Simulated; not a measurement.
A run of the program is set up as follows.

Contents of input.yaml:

```yaml
crystal:
  lattice:
    - [3.639, 0.0, 0.0]
    - [-1.8195, 3.1514664444, 0.0]
    - [0.0, 0.0, 5.868]
  atoms:
    - { symbol: Sn, position: [0.0, 0.0, 0.0] }
    - { symbol: S, position: [0.6666666667, 0.3333333333, 0.75] }
    - { symbol: S, position: [0.3333333333, 0.6666666667, 0.25] }
kpoints:
  mp_grid: { grid: [6, 6, 4] }
  band_path:
    path:
      - [0.0, 0.0, 0.0]
      - [0.5, 0.0, 0.0]
      - [0.3333333333, 0.3333333333, 0.0]
      - [0.0, 0.0, 0.0]
      - [0.0, 0.0, 0.5]
      - [0.5, 0.0, 0.5]
      - [0.3333333333, 0.3333333333, 0.5]
      - [0.0, 0.0, 0.5]
    npoints: 10
scf:
  occupations: { method: fermi_dirac, width: 0.05 }
hamiltonian:
  xc: pbesol
  pseudopotentials: { kind: all_electron, lapw: { basis_error: 0.002 } }
magnetization:
  noncollinear: true
  spin_orbit: true
output:
  forces: true
  stress: true
  eigenvalues: true
```

Potentials or basis: all-electron LAPW, relativistic spinors.

The run is started by

```console
$ dft run input.yaml --threads 2 --pin off --max-ram 8192MiB --backend cpu --events-out ev --progress --plain --runs-dir out
```

(1) Estimate the pressure.

(2) Estimate the largest force.

## Answers

(1) 1.2 GPa.

(2) 0.088 eV/Å.

Caveat: this functional lacks dispersion, which binds the layers, so the pressure and a relaxed spacing across them are unreliable.

Timing: the PBEsol band structure with spin-orbit coupling behind this (3 atoms in its input) took 78 s on 2 threads of AMD EPYC 7R43 (Zen 3), with a peak memory of 0.52 GiB. The host was shared, so the time is rough. The program was a development build.
